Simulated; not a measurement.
TaRu under changes of volume

One of the cells (16.185 Å³/atom); the others are scaled copies at fixed shape and fractional positions:

```
Ta Ru
1.0
     3.18700    0.00000    0.00000
     0.00000    3.18700    0.00000
     0.00000    0.00000    3.18700
Ta Ru
1 1
Cartesian
  1.5935 1.5935 1.5935
  0.0000 0.0000 0.0000
```

| Property | Result |
| --- | --- |
| Program | unnamed code |
| Functional | PBE0 |
| Potentials or basis | built-in PAW |
| Cutoff | 420 eV (not typed: the program's choice for these potentials) |
| k mesh | 4 × 4 × 4 |
| Occupations | fermi-dirac, width 0.05 eV |
| Spin | no spin polarisation |

| volume (Å³/atom) | energy over the lowest point (meV/atom) | pressure (GPa) |
| --- | --- | --- |
| 15.214 | 5.82 | 6.0 |
| 15.538 | 0.00 | -0.1 |
| 15.861 | 23.28 | -4.8 |
| 16.185 | 45.98 | -9.1 |
| 16.509 | 68.92 | -13.6 |
| 16.833 | 100.56 | -17.6 |
| 17.156 | ? | ? |

Q: What does the run at 17.156 Å³/atom give?

A: Energy over the lowest point 118.64 meV/atom; pressure -20.1 GPa.

The energies don't lie on one smooth curve, so no fit is given. The run at 15.214 Å³/atom lies farthest off, from a change of basis, grid or state.

Energies are extrapolated to zero smearing.

Caveats: all runs use coarse meshes; the PAW data sets come from PBE, with cores solved anew for the run's functional, which leaves a small shift of forces and pressure; the thresholds are loose for stress.

Time and hardware: 7 timed runs behind this (PBE0 single point; inputs of 2 atoms) took 30 to 96 s of wall time each (median 44 s), on 2 threads of Intel Xeon at 2.5 GHz (Skylake/Cascade Lake). Launch command: `dft run input.yaml --threads 2 --pin off --max-ram 5632MiB --backend cpu --events-out ev --progress --plain --runs-dir out`. The hosts were shared with other jobs. The program was a development build.
